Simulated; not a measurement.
**SiO2 with Ti replacing Si: Gradients around a point defect**

Defect: Ti replacing Si, neutral cell, 54 atoms; a supercell of SiO2 (quartz type, P3_221) built from a measured structure from the Crystallography Open Database (COD), with the ions relaxed around the defect (PBE).

Space group C2 (No. 5); a = 8.5154, b = 14.7491, c = 10.8168 Å.

| site | Wyckoff | site symmetry | x | y | z |
| --- | --- | --- | --- | --- | --- |
| Ti | 2b | 2 | 0.5000 | 0.3509 | 0.5000 |
| Si2 | 2a | 2 | 0.5000 | 0.3444 | 0.0000 |
| Si3 | 2b | 2 | 0.5000 | 0.0115 | 0.5000 |
| Si4 | 2a | 2 | 0.5000 | 0.0148 | 0.0000 |
| Si5 | 2b | 2 | 0.5000 | 0.6776 | 0.5000 |
| Si6 | 2a | 2 | 0.5000 | 0.6756 | 0.0000 |
| Si7 | 4c | 1 | 0.7666 | 0.0769 | 0.6643 |
| Si8 | 4c | 1 | 0.7672 | 0.0764 | 0.1626 |
| Si9 | 4c | 1 | 0.2607 | 0.2428 | 0.6718 |
| Si10 | 4c | 1 | 0.2664 | 0.2431 | 0.1675 |
| Si11 | 4c | 1 | 0.2820 | 0.9123 | 0.6731 |
| Si12 | 4c | 1 | 0.2691 | 0.9111 | 0.1667 |
| O19 | 4c | 1 | 0.8447 | 0.9201 | 0.4390 |
| O20 | 4c | 1 | 0.8639 | 0.9085 | 0.9413 |
| O21 | 4c | 1 | 0.3589 | 0.0757 | 0.4495 |
| O22 | 4c | 1 | 0.3631 | 0.0806 | 0.9470 |
| O23 | 4c | 1 | 0.3637 | 0.7423 | 0.4427 |
| O24 | 4c | 1 | 0.3629 | 0.7395 | 0.9434 |
| O25 | 4c | 1 | 0.4292 | 0.2789 | 0.6226 |
| O26 | 4c | 1 | 0.4297 | 0.2808 | 0.1098 |
| O27 | 4c | 1 | 0.4479 | 0.9481 | 0.6169 |
| O28 | 4c | 1 | 0.4319 | 0.9503 | 0.1097 |
| O29 | 4c | 1 | 0.4328 | 0.6136 | 0.6105 |
| O30 | 4c | 1 | 0.4350 | 0.6102 | 0.1097 |
| O31 | 4c | 1 | 0.6963 | 0.8097 | 0.7807 |
| O32 | 4c | 1 | 0.7005 | 0.8087 | 0.2775 |
| O33 | 4c | 1 | 0.2186 | 0.9730 | 0.7882 |
| O34 | 4c | 1 | 0.2068 | 0.9759 | 0.2789 |
| O35 | 4c | 1 | 0.7028 | 0.1432 | 0.7739 |
| O36 | 4c | 1 | 0.7134 | 0.1409 | 0.2761 |

One atom of each set is listed; the run and its k-mesh use a cell of 54 atoms with edges of 8.52, 8.52, 10.82 Å.

All values are calculated (DFT, PBE, plane waves and PAW (field gradients read without the response of the frozen cores, which leaves them typically 4 to 6 % off), scalar-relativistic, 420 eV cutoff, Γ-centred 3×3×2 k-points, Fermi–Dirac smearing 0.01 eV), not measured.

V_zz is the principal component of the electric field gradient with the largest magnitude, η = (V_xx − V_yy)/V_zz and C_Q = eQV_zz/h.

Moments used: Q(47Ti) = 302.0 mb; Q(17O) = -25.58 mb. A dash for C_Q marks nuclei without such a moment.

Question: What gradients do the nuclei at and around the defect feel?

Answer: The run is not spin-polarised.

| site | atoms alike | distance (Å) | V_zz (10²¹ V/m²) | η | C_Q (MHz) |
| --- | --- | --- | --- | --- | --- |
| Ti | 1 | 0.00 | -0.73 | 0.62 | -5.33 |
| O19 | 2 | 1.80 | 5.26 | 0.18 | -3.25 |
| O25 | 2 | 1.80 | 5.41 | 0.25 | -3.35 |
| Si11 | 2 | 3.18 | -0.87 | 0.27 | – |
| Si9 | 2 | 3.19 | -0.66 | 0.10 | – |
| O34 | 2 | 3.50 | 9.76 | 0.28 | -6.04 |
| O22 | 2 | 6.37 | 9.15 | 0.30 | -5.66 |
| Si4 | 1 | 7.30 | -0.58 | 0.09 | – |

The nearest sites are listed, then the nearest (where missing) and the farthest of each element: 8 of 30 sites, with |V_zz| up to 9.90 on the others.

In the pure host the sites of O and Si aren't cubic and carry a gradient already, which isn't given here, so their values aren't the defect's effect alone.

The impurity has 4 O at 1.80 Å.

The defect repeats with the cell of 54 atoms, so it feels its images. O22 and Si4 lie about as near to a second image as to the first, so V_zz and η there (zeros too) aren't those beside a lone defect. The relaxation keeps the site symmetry 2 of the start, so the impurity can move only along its axis; a start off the site could end lower.

The run behind this (54 atoms in its input) took 2.1 min on 4 threads of Intel Xeon 6975P-C (Granite Rapids), with a peak memory of 3.4 GiB. Launch command: `dft run input.yaml --threads 4 --pin off --max-ram 8192MiB --backend cpu --events-out ev --progress --plain --runs-dir out`. The machine was shared, and the program was a development build.
